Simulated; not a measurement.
**Telling polymorphs of Li3SbS3 apart by Sb-121**

The numbers come from a DFT calculation (PBE, plane waves and PAW, scalar-relativistic, 420 eV cutoff). Q(Sb-121) = -543.0 mb, I = 5/2. The cells come from the Materials Project (computed, not necessarily observed phases), with the atoms as given. Spin–orbit coupling is left out.

Task: A calculated Sb-121 parameter set reads: |C_Q| = 113 MHz, η = 0.00. Which structure does it belong to?
A. P2_13, 28 atoms in the cell run; Sb site: 3 S at 2.47 Å
B. R-3, 14 atoms in the cell run; Sb site: 3 S at 2.57 Å; also 3 S at 3.11 Å

Result: B. Li3SbS3 in R-3 gives |C_Q| = 113 MHz, η = 0.00; there Sb has 3 S at 2.57 Å; also 3 S at 3.11 Å. Li3SbS3 in P2_13 gives |C_Q| = 231 MHz, η = 0.00; there Sb has 3 S at 2.47 Å.

Run times: of two timed runs behind this, the shorter needed 24 s of wall time and the longer 2.1 min, on one thread of Arm Neoverse V1 or Intel Xeon 6975P-C (Granite Rapids). Shared hosts; development build.
